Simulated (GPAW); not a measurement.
The system is CdSe (Cadmoselite).

```
Cd Se
1.0
     4.30000    0.00000    0.00000
    -2.15000    3.72391    0.00000
     0.00000    0.00000    7.02000
Cd Se
2 2
Direct
  0.66667 0.33333 0.50000
  0.33333 0.66667 0.00000
  0.66667 0.33333 0.88500
  0.33333 0.66667 0.38500
```

| Property | Result |
| --- | --- |
| Program | GPAW 26.7.0 |
| Task | relaxation of cell and atoms |
| Functional | PBEint |
| Potentials or basis | PAW data sets generated in the run's folder for this functional |
| Cutoff | 600 eV |
| Basis | pw |
| k mesh | 5 × 5 × 3 |
| Occupations | fermi-dirac, width 0.05 eV |
| Spin | no spin polarisation |

At the start: pressure 1.0 GPa; volume 28.10 Å³/atom.

Task: Where does the relaxation end?

Result: Over 12 steps the energy falls by 6.0 meV/atom and the volume is 28.59 Å³/atom (+1.7 %); space group P6_3mc (No. 186, to 0.05 Å).

The path:
```tsv
step	energy change (eV)	largest force (eV/Å)	pressure (GPa)	volume (Å³)
1	0.0000	0.2720	0.96	112.41
2	-0.0061	0.2355	0.84	112.61
3	-0.0234	0.0159	0.18	113.91
4	-0.0235	0.0031	0.18	113.90
5	-0.0237	0.0088	0.14	113.98
6	-0.0239	0.0172	0.05	114.20
7	-0.0240	0.0143	-0.02	114.36
8	-0.0240	0.0089	-0.05	114.43
9	-0.0240	0.0044	-0.06	114.44
10	-0.0241	0.0021	-0.06	114.45
11	-0.0241	0.0075	-0.05	114.42
12	-0.0242	0.0072	-0.02	114.35
```

Final structure:
```
CELL_PARAMETERS angstrom
4.32820 0.00000 0.00000
-2.16410 3.74833 0.00000
0.00000 0.00000 7.04869
ATOMIC_POSITIONS crystal
Cd 0.66667 0.33333 0.50457
Cd 0.33333 0.66667 0.00457
Se 0.66667 0.33333 0.88043
Se 0.33333 0.66667 0.38043
```

Caveat: the real-space grid changes only in steps as the cell moves.

Time and hardware: the PBEint cell relaxation behind this (4 atoms in its input) needed 2.8 min of wall time on one thread of Intel Xeon Platinum 8581C (Emerald Rapids). The host was shared, so the time is rough.
